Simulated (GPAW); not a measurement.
The system is ZrS.

```
Zr S
1.0
     0.00000    2.62500    2.62500
     2.62500    0.00000    2.62500
     2.62500    2.62500    0.00000
Zr S
1 1
Direct
  0.00000 0.00000 0.00000
  0.50000 0.50000 0.50000
```

- Program: GPAW 26.7.0
- Task: relaxation of cell and atoms
- Functional: PBE
- Potentials or basis: GPAW PAW data sets (gpaw-data 1.2.1)
- Cutoff: 600 eV
- Basis: pw
- k mesh: 9 × 9 × 9
- Occupations: fermi-dirac, width 0.05 eV
- Spin: no spin polarisation

At the start: pressure -2.3 GPa; volume 18.09 Å³/atom.

Question: How do energy, volume and symmetry change on relaxing?

Answer: Over 3 steps the energy falls by 2.2 meV/atom and the volume is 17.76 Å³/atom (-1.8 %); space group Fm-3m (No. 225, to 0.05 Å).

Step by step:
```tsv
step	energy change (eV)	largest force (eV/Å)	pressure (GPa)	volume (Å³)
1	0.0000	0.0000	-2.30	36.18
2	-0.0023	0.0000	-1.60	35.98
3	-0.0043	0.0000	0.04	35.53
```

Final structure:
```
Zr S
1.0
     0.00000    2.60928    2.60928
     2.60928    0.00000    2.60928
     2.60928    2.60928    0.00000
Zr S
1 1
Direct
  0.00000 0.00000 0.00000
  0.50000 0.50000 0.50000
```

Caveat: the real-space grid changes only in steps as the cell moves.

Run time: the PBE cell relaxation behind this (2 atoms in its input) took 41 s of wall time on one thread of Intel Xeon 6975P-C (Granite Rapids). The host was shared, so the time is rough.
